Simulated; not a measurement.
# ScAl (Pm-3m): convergence with wavefunction cutoff

Aim: find how far wavefunction cutoff must go before the results for ScAl settle, at PBE. This setting moves, with any that are tied to it; all else stays.

All numbers are computed with an electronic-structure code; they aren't measurements. Logs are shortened: lines on timing, memory, paths and dates and some standing lists are left out, and cuts for length are marked.

## (1) Starting point

Symmetry: Pm-3m, No. 221, cubic system. The conventional cell has a = 3.370 Å, b = 3.370 Å, c = 3.370 Å, α = 90.00°, β = 90.00°, γ = 90.00°. Around Sc (site symmetry m-3m) lie 8 Al at 2.92 Å. Al (site symmetry m-3m) has 8 Sc at 2.92 Å as nearest neighbours.

The cell comes from a database or a generator and needn't be the stable form of this composition.

## (2) With wavefunction cutoff 200 eV

The input, input.yaml:

```yaml
crystal:
  lattice:
    - [3.37034897, 0.0, 0.0]
    - [0.0, 3.37034897, 0.0]
    - [0.0, 0.0, 3.37034897]
  atoms:
    - { symbol: Sc, position: [0.5, 0.5, 0.5] }
    - { symbol: Al, position: [0.0, 0.0, 0.0] }
hamiltonian:
  xc: pbe
  pseudopotentials: { kind: paw }
kpoints:
  mp_grid: { grid: [7, 7, 7] }
scf:
  occupations: { method: fermi_dirac, width: 0.1 }
output:
  forces: true
  stress: true
  eigenvalues: true
basis:
  ecutwfc: "200 eV"
```

Potentials or basis: built-in PAW.

The run is started by

```
$ dft run input.yaml --threads 2 --pin off --max-ram 5632MiB --backend cpu --events-out ev --progress --plain --runs-dir out
```

Wall time 0.34 s (2 threads of Arm Neoverse V2, shared host); peak memory 0.24 GiB.

What came out:

- Free energy: -2671.5440 eV
- Pressure: 2.1 GPa
- Band gap on the k mesh: none (metal or under the smearing width)

## (3) With wavefunction cutoff 250 eV

input.yaml, as its differences from that of step 2:

```diff
@@ -20,2 +20,2 @@
 basis:
-  ecutwfc: "200 eV"
+  ecutwfc: "250 eV"
```

Potentials or basis: built-in PAW.

The run is started by

```
$ dft run input.yaml --threads 2 --pin off --max-ram 5632MiB --backend cpu --events-out ev --progress --plain --runs-dir out
```

It took 0.35 s on 2 threads of Arm Neoverse V2, shared host; peak memory 0.24 GiB.

Results:

```yaml
Free_energy: -2673.8030 eV
Pressure: 1.6 GPa
Band_gap_on_the_k_mesh: none (metal or under the smearing width)
```

## (4) With wavefunction cutoff 300 eV

input.yaml, as its differences from that of step 3:

```diff
@@ -20,2 +20,2 @@
 basis:
-  ecutwfc: "250 eV"
+  ecutwfc: "300 eV"
```

The run is started by

```
$ dft run input.yaml --threads 2 --pin off --max-ram 5632MiB --backend cpu --events-out ev --progress --plain --runs-dir out
```

Run time: 0.34 s. Hardware: 2 threads of Arm Neoverse V2, shared host; peak memory 0.25 GiB.

What came out:

| Quantity | Value |
| --- | --- |
| Free energy | -2674.1647 eV |
| Pressure | 0.7 GPa |
| Band gap on the k mesh | none (metal or under the smearing width) |

## (5) With wavefunction cutoff 350 eV

input.yaml, as its differences from that of step 4:

```diff
@@ -20,2 +20,2 @@
 basis:
-  ecutwfc: "300 eV"
+  ecutwfc: "350 eV"
```

The run is started by

```
$ dft run input.yaml --threads 2 --pin off --max-ram 5632MiB --backend cpu --events-out ev --progress --plain --runs-dir out
```

It took 0.42 s on 2 threads of Arm Neoverse V2, shared host; peak memory 0.25 GiB.

What came out:

- Free energy: -2674.2104 eV
- Pressure: 0.6 GPa
- Band gap on the k mesh: none (metal or under the smearing width)

## (6) With wavefunction cutoff 400 eV

input.yaml, as its differences from that of step 5:

```diff
@@ -20,2 +20,2 @@
 basis:
-  ecutwfc: "350 eV"
+  ecutwfc: "400 eV"
```

Potentials or basis: built-in PAW.

The run is started by

```
$ dft run input.yaml --threads 2 --pin off --max-ram 5632MiB --backend cpu --events-out ev --progress --plain --runs-dir out
```

It took 0.4 s on 2 threads of Arm Neoverse V2, shared host; peak memory 0.26 GiB.

Results (log left out):

```yaml
Free_energy: -2674.2172 eV
Pressure: 0.6 GPa
Band_gap_on_the_k_mesh: none (metal or under the smearing width)
```

## (7) With wavefunction cutoff 450 eV

input.yaml, as its differences from that of step 6:

```diff
@@ -20,2 +20,2 @@
 basis:
-  ecutwfc: "400 eV"
+  ecutwfc: "450 eV"
```

The run is started by

```
$ dft run input.yaml --threads 2 --pin off --max-ram 5632MiB --backend cpu --events-out ev --progress --plain --runs-dir out
```

It took 0.41 s on 2 threads of Arm Neoverse V2, shared host; peak memory 0.27 GiB.

The run converged. Its results:

```
Free energy            : -2674.2190 eV
Pressure               : 0.6 GPa
Band gap on the k mesh : none (metal or under the smearing width)
```

## (8) With wavefunction cutoff 500 eV

input.yaml, as its differences from that of step 7:

```diff
@@ -20,2 +20,2 @@
 basis:
-  ecutwfc: "450 eV"
+  ecutwfc: "500 eV"
```

The run is started by

```
$ dft run input.yaml --threads 2 --pin off --max-ram 5632MiB --backend cpu --events-out ev --progress --plain --runs-dir out
```

It took 0.5 s on 2 threads of Arm Neoverse V2, shared host; peak memory 0.27 GiB.

It converged, with:

- Free energy: -2674.2193 eV
- Pressure: 0.6 GPa
- Band gap on the k mesh: none (metal or under the smearing width)

## (9) With wavefunction cutoff 600 eV

input.yaml, as its differences from that of step 8:

```diff
@@ -20,2 +20,2 @@
 basis:
-  ecutwfc: "500 eV"
+  ecutwfc: "600 eV"
```

Potentials or basis: built-in PAW.

The run is started by

```
$ dft run input.yaml --threads 2 --pin off --max-ram 5632MiB --backend cpu --events-out ev --progress --plain --runs-dir out
```

Run time: 0.57 s. Hardware: 2 threads of Arm Neoverse V2, shared host; peak memory 0.28 GiB.

The run converged. Its results:

```yaml
Free_energy: -2674.2195 eV
Pressure: 0.6 GPa
Band_gap_on_the_k_mesh: none (metal or under the smearing width)
```

## (10) With wavefunction cutoff 800 eV

input.yaml, as its differences from that of step 9:

```diff
@@ -20,2 +20,2 @@
 basis:
-  ecutwfc: "600 eV"
+  ecutwfc: "800 eV"
```

Potentials or basis: built-in PAW.

The run is started by

```
$ dft run input.yaml --threads 2 --pin off --max-ram 5632MiB --backend cpu --events-out ev --progress --plain --runs-dir out
```

Standard output:

```text
Warning: RAYON_NUM_THREADS=2 ignored (pool sized by the plan → 2); use --threads N
Engine: dft, aarch64-unknown-linux-gnu
Pseudopotentials: kind: paw
Pseudopotential: Sc, paw, valence charge 11, recommended cutoff 420 eV (normal), Sc.paw
Pseudopotential: Al, paw, valence charge 3, recommended cutoff 420 eV (normal), Al.paw
Functional definition: PBE
  parameter kappa = 0.804
  parameter beta = 0.06672455060314922
  exchange = pbe_x(kappa = kappa, mu = beta*pi^2/3)
  correlation = pbe_c(beta = beta)
Crystal: 2 atoms, lattice volume = 38.285 Å³
Basis set: ecut = 800 eV, 1935 PW (Γ), exchange–correlation on 64×64×64 points (8 copies of the dense FFT grid, shifted against one another)
Bands: 11, of which v1, the nominal top of the filled ones, is band 7 counted from 1 (6 counted from 0)
Symmetry: 48 space group operations
Space group: Pm-3m (ITA 221), of the structure as read, at distance tolerance 3.4e-5 Å
k-points: 20 of 343
Non-local potential: Sc, projectors of the file, l = 0: 3, l = 1: 2, l = 2: 3, l = 3: 1
Non-local potential: Al, projectors of the file, l = 0: 2, l = 1: 2, l = 2: 1
PAW form: soft (Blöchl's): semilocal exchange-correlation on the pseudo side does not see the compensation charge
PAW one-centre angular grid: Sc, 590 points (default); XC on 64 Gauss nodes
PAW one-centre angular grid: Al, 110 points (default); XC on 64 Gauss nodes
Initial density: superposition of atomic densities (neutral atoms: chi_scale 0, normalization atom), corrected by the library's trained network
Initial wavefunctions: pseudopotential atomic-orbital guess
Functional: x = pbe(κ = 0.804, μ = 0.2195149727645171), c = pbe(β = 0.06672455060314922)
SCF iter   1: F=—  HF=-2674.221126 eV  |F-HF|=—  |Δ(HF+E_count)|=         —  Δρ=2.38e-3  dr2=4.56e-3  ethr=1.77e-3  ⟨swp⟩=5.0  Hψ=1167  notcnv=0
preconditioner: auto → none  [metal: Δε(μ)=0.090 eV  Ē_g=4.936 eV  σ=0.100 eV  W_gap=0.22  n_scr=6 (ndim 8)  ℏωp=14.7 eV  f_vac=0.000  D(μ)=1.08/eV (n_scr^D=6)  sad-step TF]
SCF iter   2: F=—  HF=-2674.220007 eV  |F-HF|=—  |Δ(HF+E_count)|=   1.12e-3  Δρ=1.08e-3  dr2=9.54e-4  ethr=3.26e-5  ⟨swp⟩=1.0  Hψ=380  notcnv=0
SCF iter   3: F=—  HF=-2674.219695 eV  |F-HF|=—  |Δ(HF+E_count)|=   3.12e-4  Δρ=1.52e-4  dr2=9.27e-6  ethr=6.82e-6  ⟨swp⟩=2.0  Hψ=278  notcnv=0
SCF iter   4: F=—  HF=-2674.219688 eV  |F-HF|=—  |Δ(HF+E_count)|=   7.01e-6  Δρ=4.80e-5  dr2=9.36e-7  ethr=6.62e-8  ⟨swp⟩=2.0  Hψ=284  notcnv=0
iter 5 did not close the SCF: its close was put off for the readings that it lacked (scf_convergence_deferred on its scf_iter line)
SCF iter   5: F=-2674.219688 eV  HF=-2674.219688 eV  |F-HF|=6.55e-10  |Δ(HF+E_count)|=   2.46e-8  Δρ=3.49e-6  dr2=1.86e-9  ethr=6.69e-9  ⟨swp⟩=2.8  Hψ=359  notcnv=0
SCF iter   6: F=-2674.219688 eV  HF=-2674.219688 eV  |F-HF|=1.00e-11  |Δ(HF+E_count)|=   1.59e-9  Δρ=3.14e-7  dr2=2.07e-11  ethr=1.33e-11  ⟨swp⟩=1.0  Hψ=663  notcnv=0
SCF 1 converged in 6 iterations: F = -2674.219688 eV  dr2 = 2.07e-11
SCF converged after 6 iterations
Free energy (F): -2674.219688 eV
Harris-Foulkes:  -2674.219688 eV  (|F-HF|=1.00e-11)
Internal energy: -2674.184746 eV  (E = F + TS)
E sigma→0 (E₀):  -2674.202217 eV
Entropy (-TS):   -0.034942 eV (-17.471 meV/atom)
Fermi energy:    9.603245 eV
--- Per-component energies (eV) ---
  E_band       = -151.130776
  E_kinetic    = 284.838811
  E_local      = -917.206085  (includes V_loc(G=0)·N_el)
  E_nonlocal   = 93.670379
  E_hartree    = 333.292369
  E_xc         = -144.565884
  E_vxc        = -158.790751  (∫ρ·V_xc dr)
  E_paw        = -1423.205071  (= ΣΔE_a)
  E_vpaw       = -120.227994  (= ΣTr[D̂ρ^β])
  E_aug_tail   = 0.000000  (compensation charges beyond the density's cutoff)
  E_ewald      = -901.009265
  E_smearing   = -0.034942  (= −TS)
  E_closure    = -0.000000  (closes the sum)
  Σ components = -2674.219688   (vs F -2674.219688, Δ=0.00e0)
--- Forces (eV/Å), atoms counted from 1 ---
  atom   1  Sc    -0.00000000     0.00000000     0.00000000
  atom   2  Al    -0.00000000    -0.00000000    -0.00000000
  max |Σ_I F_I| component: 6.29e-30 eV/Å
--- Stress (GPa, compression-positive) ---
        0.643540      -0.000000       0.000000
        0.000000       0.643540       0.000000
        0.000000       0.000000       0.643540
  P = ⅓ Tr σ = 0.6435 GPa (6.435 kbar)
--- Band table (eV; the first three rows and the last of 20) ---
  k-point 0: bands = ["-39.8131", "-18.3950", "-18.3950", "-18.3950", "1.1623", "8.9694", "8.9694", "12.3465", "12.3465", "12.3465", "13.3457"]
  k-point 1: bands = ["-39.8103", "-18.4291", "-18.3920", "-18.3920", "1.4510", "8.6253", "9.1149", "11.6517", "11.6517", "12.3881", "12.7505"]
  k-point 2: bands = ["-39.8042", "-18.5048", "-18.3852", "-18.3852", "2.2821", "7.3013", "9.4870", "10.8907", "10.8907", "12.4843", "12.7140"]
  k-point 19: bands = ["-39.7726", "-18.5191", "-18.5179", "-18.5179", "6.3886", "7.2174", "7.2174", "10.0182", "11.7950", "11.9768", "11.9768"]
```

It took 0.67 s on 2 threads of Arm Neoverse V2, shared host; peak memory 0.32 GiB.

What came out:

```
Free energy            : -2674.2197 eV
Pressure               : 0.6 GPa
Band gap on the k mesh : none (metal or under the smearing width)
```

## (11) Result

```tsv
wavefunction cutoff	energy less the tightest run, at zero smearing (meV/atom)	pressure (GPa)	SCF cycles	CPU time (s)	peak memory (GiB)
200 eV	1337.91	2.05	7	0.53	0.24
250 eV	208.30	1.62	6	0.55	0.24
300 eV	27.50	0.71	6	0.55	0.25
350 eV	4.66	0.65	6	0.7	0.25
400 eV	1.24	0.64	6	0.67	0.26
450 eV	0.35	0.65	6	0.7	0.27
500 eV	0.18	0.64	6	0.85	0.27
600 eV	0.09	0.64	6	0.99	0.28
800 eV	0.00	0.64	6	1.2	0.32
```

Against the tightest run, the energy stays within 1 meV/atom from 450 eV on; the pressure stays within 0.1 GPa from 300 eV on. The tightest run that finished is the yardstick and may itself not be fully converged.
